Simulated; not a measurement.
InTe: relaxation of cell and atoms with BLYP

The system is InTe.

```xyz
2
Lattice="0.0000 3.0800 3.0800 3.0800 0.0000 3.0800 3.0800 3.0800 0.0000" Properties=species:S:1:pos:R:3 pbc="T T T"
Te    3.0800    3.0800    3.0800
In    0.0000    0.0000    0.0000
```

| Item | Value |
| --- | --- |
| Program | unnamed code |
| Task | relaxation of cell and atoms |
| Functional | BLYP |
| Potentials or basis | all-electron LAPW, scalar-relativistic |
| Basis error allowed | 0.001 eV/atom |
| k mesh | 8 × 8 × 8 |
| Occupations | fermi-dirac, width 0.05 eV |
| Spin | no spin polarisation |

```yaml
Relaxed_volume: 34.31 Å³/atom
Relaxed_cell: a = 4.595 Å, b = 4.595 Å, c = 4.595 Å, α = 60.00°, β = 60.00°, γ = 60.00°
Space_group_after_relaxing_to_0.05_Å: Fm-3m (No. 225)
Energy_gained_by_relaxing: 94.6 meV/atom
Ionic_steps: 5
Pressure_after_relaxing: 0.0 GPa
```

The path:
```tsv
step	energy change (eV)	largest force (eV/Å)	volume (Å³)
1	0.0000	0.0000	58.44
2	-0.1872	0.0000	67.41
3	-0.1890	0.0000	68.28
4	-0.1892	0.0000	68.62
5	-0.1892	0.0000	68.62
```

Final structure:
```cif
data_structure
_symmetry_space_group_name_H-M 'P 1'
_symmetry_Int_Tables_number 1
_cell_length_a 4.5954
_cell_length_b 4.5954
_cell_length_c 4.5954
_cell_angle_alpha 60.000
_cell_angle_beta 60.000
_cell_angle_gamma 60.000
_cell_volume 68.62
loop_
_atom_site_label
_atom_site_type_symbol
_atom_site_fract_x
_atom_site_fract_y
_atom_site_fract_z
_atom_site_occupancy
Te1 Te 0.50000 0.50000 0.50000 1
In1 In 0.00000 0.00000 0.00000 1
```

Wall time 30 s on 1 thread of Arm Neoverse V2, with other jobs on the host, peak memory 0.33 GiB.

Caveat: the volume moved by over 15 %. Spin-orbit coupling is left out, which matters for the levels of Te.
